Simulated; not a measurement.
NbN: relaxation

The command:

```bash
dft run input.yaml --threads 1 --pin off --max-ram 2560MiB --backend cpu --events-out ev --progress --plain --runs-dir out
```

The input file (plane waves):

```yaml
crystal:
  lattice:
    - [1.460292, 2.529295, 0.0]
    - [-1.460292, 2.529295, 0.0]
    - [0.0, 0.0, 2.771575]
  atoms:
    - { symbol: nb, position: [0.3333, 0.3334, 0.5] }
    - { symbol: "N", position: [0.0, 0.0, 0.0] }
  symmetry: { tolerance: 0.0003 }
kpoints:
  mp_grid: { grid: [7, 7, 6], shift: [0, 0, 0] }
magnetization:
  spin_polarized: false
scf:
  occupations: { method: fermi_dirac }
  max_iter: 80
hamiltonian:
  pseudopotentials: { kind: paw }
  xc: pbe
basis:
  ecutwfc: 420
output:
  forces: true
  stress: true
  eigenvalues: true
relax:
  max_steps: 40
  cell: {}
```

Origin of the cell: a database entry, scaled a little.

Output:

```
Error: YAML parse error: error: line 7 column 17: `nb` is not an element symbol (H … Og, case-exact)
 --> <input>:7:17
  |
5 |     - [0.0, 0.0, 2.771575]
6 |   atoms:
7 |     - { symbol: nb, position: [0.3333, 0.3334, 0.5] }
  |                 ^ `nb` is not an element symbol (H … Og, case-exact)
8 |     - { symbol: "N", position: [0.0, 0.0, 0.0] }
9 |   symmetry: { tolerance: 0.0003 }
  |
```

Q: What is wrong with this input?

A: It holds an unknown element: `crystal.atoms[0].symbol` typed as nb. The program refused the input.

Run time: the run behind this (2 atoms in its input) lasted 0.01 s of wall time on one thread (processor not recorded). The program was a development build.
